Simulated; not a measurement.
Runs of the program on BaO2. It takes space group I4/mmm (No. 139, tetragonal). The conventional cell has a = 3.802 Å, b = 3.802 Å, c = 6.779 Å, α = 90.00°, β = 90.00°, γ = 90.00°. Ba (site symmetry 4/mmm) has 10 O at 2.65 to 2.79 Å as nearest neighbours. O (site symmetry 4mm) is surrounded by 1 O at 1.48 Å.

```tsv
task	level	cell	smearing	gap on the mesh (eV)	pressure (GPa)	relaxed volume (Å³/atom)	largest force (eV/Å)
single point	PBE	as given	gaussian 0.03 eV	2.26	2.9	-	0.07
relaxation of cell and atoms	BLYP+D3(BJ)	relaxed	fermi-dirac 0.05 eV	(a)	0.0	16.81	-
single point	PBE	as given	gaussian 0.029 eV	2.26	2.9	-	0.07
relaxation of cell and atoms	BLYP+D4	relaxed	fermi-dirac 0.05 eV	2.58	0.0	17.04	-
```

Alike in all rows: potentials or basis built-in PAW; no spin polarisation; k mesh 10 × 10 × 10; cutoff (eV) 420.

Question: Fill in the values left out.

Answer: (a) 2.57.

Caveats: spin-orbit coupling is left out, which moves the levels of the heavy elements; the plane-wave basis is chosen anew once the cell has moved, so the energies of steps on either side of that aren't comparable (some runs); the PAW data sets come from PBE, with cores solved anew for the run's functional, which leaves a small shift of forces and pressure (some runs).

A k mesh can miss the band edges, and the runs leave out spin-orbit coupling on Ba.

Wall-clock times with 3 atoms in the input: PBE single point (2 runs), 3 to 3.4 s each; BLYP+D3(BJ) cell relaxation, 27 s; BLYP+D4 cell relaxation, 31 s. They ran on one thread of Intel Xeon at 2.3 GHz. The times give a sense of scale, and aren't a controlled comparison. The hosts were shared, and the program was a development build.
